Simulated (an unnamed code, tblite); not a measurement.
CdAs2: GFN1-xTB, run from Python

These are simulated results from tblite 0.8.0, not measurements. The cell began as a database structure and was relaxed with r2SCAN in plane waves (unnamed code). All runs are without spin polarisation.

It is tetragonal, I4_122 (No. 98); a = 8.050 Å, c = 4.709 Å in the conventional setting, 25.43 Å³ an atom. Cd has 4 As at 2.72 Å; As has 2 As at 2.44 Å and 2 Cd at 2.72 Å.

tblite solves periodic systems at the zone centre alone, so the script builds a cluster of 1×1×2 conventional cells (24 atoms), which folds in a coarse mesh of k points.

Input script:

```python
import json
from ase import Atoms
from ase.build import make_supercell
from ase.units import Bohr, GPa, Hartree
from tblite.interface import Calculator

atoms = Atoms(['Cd', 'Cd', 'As', 'As', 'As', 'As'],
              cell=[[-4.02522509, 4.02522509, 2.35431585], [4.02522509, -4.02522509, 2.35431585], [4.02522509, 4.02522509, -2.35431585]],
              scaled_positions=[[0.75, 0.25, 0.5], [0.0, 0.0, 0.0], [0.375, 0.562923551, 0.687923551], [0.312923551, 0.125, 0.687923551], [0.875, 0.687076449, 0.312076449], [0.437076449, 0.625, 0.312076449]],
              pbc=True)
cluster = make_supercell(atoms, [[0, 1, 1], [1, 0, 1], [2, 2, 0]])
calc = Calculator('GFN1-xTB', cluster.numbers, cluster.positions / Bohr, lattice=cluster.cell[:] / Bohr, periodic=cluster.pbc)
calc.set('temperature', 0.02 / Hartree)
calc.set('max-iter', 150)
res = calc.singlepoint()
levels = res.get('orbital-energies') * Hartree
nv = round(res.get('orbital-occupations').sum() / 2)
cells = len(cluster) // len(atoms)
out = {'energy_per_cell': res.get('energy') * Hartree / cells, 'homo': levels[nv - 1], 'lumo': levels[nv],
       'stress': (-res.get('virial') * Hartree / cluster.get_volume() / GPa).tolist(), 'charges': res.get('charges')[:len(atoms)].tolist(), 'electrons': 2 * nv / cells}
json.dump(out, open('results.json', 'w'))
for key, value in out.items():
    print(key, value)
```

Command: `python run.py`.

The log:

```
------------------------------------------------------------
  cycle        total energy    energy error   density error
------------------------------------------------------------
      1     -45.13460174220  -4.4974012E+01   3.7300827E-01
      2     -43.94336998378   1.1912318E+00   2.7088761E-01
      3     -38.87668390442   5.0666861E+00   4.8569830E-01
      4     -45.26788708122  -6.3912032E+00   6.1122756E-02
      5     -45.32408499490  -5.6197914E-02   1.2754223E-02
      6     -45.32531316888  -1.2281740E-03   7.7630218E-03
      7     -45.32622917456  -9.1600568E-04   4.0102506E-03
      8     -45.32640732025  -1.7814569E-04   1.9368341E-03
      9     -45.32650019655  -9.2876301E-05   2.9158656E-04
     10     -45.32650319309  -2.9965446E-06   3.8303020E-05
     11     -45.32650309102   1.0207096E-07   6.1950205E-05
     12     -45.32650322766  -1.3663530E-07   2.6642775E-06
------------------------------------------------------------

energy_per_cell -308.34924411561417
homo -6.906030437868877
lumo -6.126696268796889
stress [[1.4496640086646477, 9.8884027270886e-07, -8.315541418858077e-07], [9.88840272745492e-07, 1.4496597129019704, 1.941194280184258e-06], [-8.315541420872288e-07, 1.9411942801315346e-06, 0.8774308687750357]]
charges [0.03576365610830401, 0.03574080088088705, -0.017866677098794293, -0.017883207040295685, -0.017885936000730292, -0.01788524738275557]
electrons 24.0
```

The cycle table is in hartree for the whole cluster, and the lines after it are in eV (the energy for one cell). The printed stress is in GPa and positive in compression, and the pressure is its mean diagonal.

GFN1-xTB gives a gap of 0.78 eV. On the same cell, plane-wave PBE (unnamed code, 6×6×6 k points and the special points) gives a gap of 0.23 eV and r2SCAN a gap of 0.62 eV; on shared hosts these took about 34 and 72 core-seconds on the 6-atom cell. Semilocal gaps usually lie below measured ones. xTB was fitted to molecules, so gaps, charges and pressures of solids can be far off, and the gap also depends on the size of the cluster.

The same script was run on cells scaled at fixed shape and fractional coordinates:

```csv
volume (Å³/atom),energy (meV/atom),"pressure (GPa, positive in compression)",gap (eV)
22.38,87.2,8.71,0.92
23.90,26.1,4.38,0.85
25.43,0.0,1.26,0.78
26.96,-0.3,-1.08,0.72
28.48,18.9,-2.89,0.65
```

A Birch-Murnaghan fit puts the minimum at 26.19 Å³/atom, 3.0 % above the given cell, with a bulk modulus of 40.1 GPa at fixed shape.

xTB was fitted mostly to molecules, and a small cluster samples few k points, so gaps, pressures and kinks along a curve can be far from a solid's.

Spin-orbit coupling is left out.
